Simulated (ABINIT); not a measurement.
Runs of ABINIT 10.8.3 (patched build) on P. Symmetry: Cmce, No. 64, orthorhombic system. The conventional cell has a = 3.295 Å, b = 10.930 Å, c = 4.544 Å, α = 90.00°, β = 90.00°, γ = 90.00°. P (site symmetry m) is surrounded by 3 P at 2.20 to 2.25 Å. 

| task | level | potentials or basis | cell | k mesh | cutoff (eV) | cell freedom (optcell) | optimiser (ionmov) | cutoff smearing ecutsm (Ha) | force stop (Ha/bohr) | fine-grid cutoff | mesh quality | gap on the mesh (eV) | pressure (GPa) | relaxed volume (Å³/atom) | largest force (eV/Å) |
| --- | --- | --- | --- | --- | --- | --- | --- | --- | --- | --- | --- | --- | --- | --- | --- |
| relaxation of cell and atoms | PBE | PseudoDojo NC SR PBE v0.5 stringent | relaxed | 6 × 6 × 4 | 490 | 2 | 22 | 0.5 | 2e-05 | - | not flagged | 0.12 | 0.0 | 21.19 | - |
| single point | r2SCAN | JTH PAW PBE v2.0 | as given | 3 × 3 × 2 | 653 | - | - | - | - | 1251.72 eV | coarse | 0.86 | - | - | 0.27 |
| single point | PBE | JTH PAW PBE v2.0 | as given | 6 × 6 × 5 | 544 | - | - | - | - | 1088.46 eV | not flagged | 0.10 | 1.9 | - | 0.33 |
| single point | PBEsol | JTH PAW PBE v2.0 | as given | 5 × 5 × 4 | 544 | - | - | - | - | 1088.46 eV | not flagged | 0.37 | -0.4 | - | 0.31 |
| relaxation of cell and atoms | LDA | PseudoDojo NC SR LDA v0.4.1 standard | relaxed | 6 × 6 × 4 | 490 | 2 | 22 | 0.5 | 2e-05 | - | not flagged | none | 0.0 | (b) | - |
| single point | LDA | JTH PAW LDA v2.0 | as given | 6 × 6 × 5 | 544 | - | - | - | - | 1088.46 eV | not flagged | none | -2.1 | - | 0.20 |
| relaxation of cell and atoms | PBEsol | PseudoDojo NC SR PBEsol v0.4.1 standard | relaxed | 8 × 8 × 6 | 599 | 2 | 2 | 0.5 | 0.0002 | - | not flagged | none | 0.0 | (a) | - |
| single point | PBEsol | JTH PAW PBE v2.0 | as given | 6 × 6 × 5 | 544 | - | - | - | - | 1088.46 eV | not flagged | none | -0.5 | - | 0.31 |
| single point | LDA | PseudoDojo NC SR LDA v0.4.1 standard | as given | 6 × 6 × 4 | 490 | - | - | - | - | - | not flagged | none | -2.3 | - | 0.19 |
| single point | PBE | JTH PAW PBE v2.0 | as given | 8 × 8 × 6 | 544 | - | - | - | - | 1088.46 eV | not flagged | 0.10 | 1.9 | - | 0.33 |
| single point | LDA | JTH PAW LDA v2.0 | as given | 3 × 3 × 2 | 544 | - | - | - | - | 1088.46 eV | coarse | 0.52 | (c) | - | 0.34 |

Alike in all rows: no spin polarisation; smearing fermi-dirac 0.05 eV.

Question: Estimate the missing entries.

Answer: (a) 17.85; (b) 17.04; (c) -1.8.

Caveats: some runs use coarse meshes; an odd mesh through Γ misses points on the zone boundary, where band edges often lie (some runs); the PAW data sets were made with another functional, which shifts forces and pressure a little (some runs); the volume moved by over 15 % (some runs).

A gap of «none» marks a metal or a gap under the smearing width.

Not every run made on this cell is shown here.

Wall-clock times with 4 atoms in the input: LDA single point (3 runs), 10 to 44 s each on one thread; PBEsol single point (2 runs), 44 to 58 s each on one thread; r2SCAN single point, 55 s on one thread; PBE single point (2 runs), 51 to 90 s each on one thread; PBEsol cell relaxation, 7.7 min on 4 MPI ranks; PBE cell relaxation, 13 min on one thread; LDA cell relaxation, 17 min on one thread. They ran on various Arm Neoverse and Intel Xeon processors. Launch command of the longest: `abinit run.abi > log 2>&1`. This isn't a like-for-like benchmark. The hosts were shared, so the times are rough.
